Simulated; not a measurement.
All numbers below come from DFT PBE, scalar-relativistic, plane waves, PAW. All cells share a 420 eV cutoff and Γ-centred k meshes spaced at most about 0.3 Å⁻¹ (about 0.25 or finer for metals, 2π included). No spin polarisation in the final relaxations.

These are static total energies at zero pressure.

Two relaxed structures of SiC:

1.

```cif
data_structure
_symmetry_space_group_name_H-M 'Fm-3m'
_symmetry_Int_Tables_number 225
_cell_length_a 4.0569
_cell_length_b 4.0569
_cell_length_c 4.0569
_cell_angle_alpha 90.000
_cell_angle_beta 90.000
_cell_angle_gamma 90.000
_cell_volume 66.77
loop_
_atom_site_label
_atom_site_type_symbol
_atom_site_symmetry_multiplicity
_atom_site_Wyckoff_symbol
_atom_site_fract_x
_atom_site_fract_y
_atom_site_fract_z
_atom_site_occupancy
Si1 Si 4 a 0.00000 0.00000 0.00000 1
C1 C 4 b 0.50000 0.00000 0.00000 1
```

2.

```cif
data_structure
_symmetry_space_group_name_H-M 'P6_3mc'
_symmetry_Int_Tables_number 186
_cell_length_a 3.0918
_cell_length_b 3.0918
_cell_length_c 5.0740
_cell_angle_alpha 90.000
_cell_angle_beta 90.000
_cell_angle_gamma 120.000
_cell_volume 42.00
loop_
_atom_site_label
_atom_site_type_symbol
_atom_site_symmetry_multiplicity
_atom_site_Wyckoff_symbol
_atom_site_fract_x
_atom_site_fract_y
_atom_site_fract_z
_atom_site_occupancy
Si1 Si 2 b 0.33333 0.66667 0.00456 1
C1 C 2 b 0.33333 0.66667 0.38044 1
```

**Question.** Which form is favoured at zero pressure, and by what margin per atom?

**Answer.** Cell 2 is lower, by 0.73 eV/atom. Cell 1 has the rock salt type, space group Fm-3m (No. 225), 8.3 Å³/atom and no gap on its mesh; cell 2 has the wurtzite type, space group P6_3mc (No. 186), 10.5 Å³/atom and a gap of 2.31 eV. Counting C atoms around Si (those within 1.25 times the shortest such distance or 1.15 times the sum of covalent radii), cell 1 has Si 6 and cell 2 has Si 4. The lower one is the more open, so pressure narrows the difference. In cell 1, Si has 6 C at 2.03 Å; around C lie 6 Si at 2.03 Å. In cell 2, Si has 4 C at 1.89–1.91 Å; C is surrounded by 4 Si at 1.89–1.91 Å. Origin: cell 1 was invented; cell 2 is a cell as deposited in COD, relaxed.

Kohn–Sham gaps at this level usually fall short of measured ones. Cells relaxed within their symmetry can be saddle points.

Of two of the runs behind this (PBE cell relaxation; inputs of 2 to 4 atoms), the shorter took 7.7 s of wall time and the longer 14 s, on one thread of Arm Neoverse V2. Launch command: `dft run input.yaml --threads 1 --pin off --max-ram 2560MiB --backend cpu --events-out ev --progress --plain --runs-dir out`. The hosts were shared, and the program was a development build.
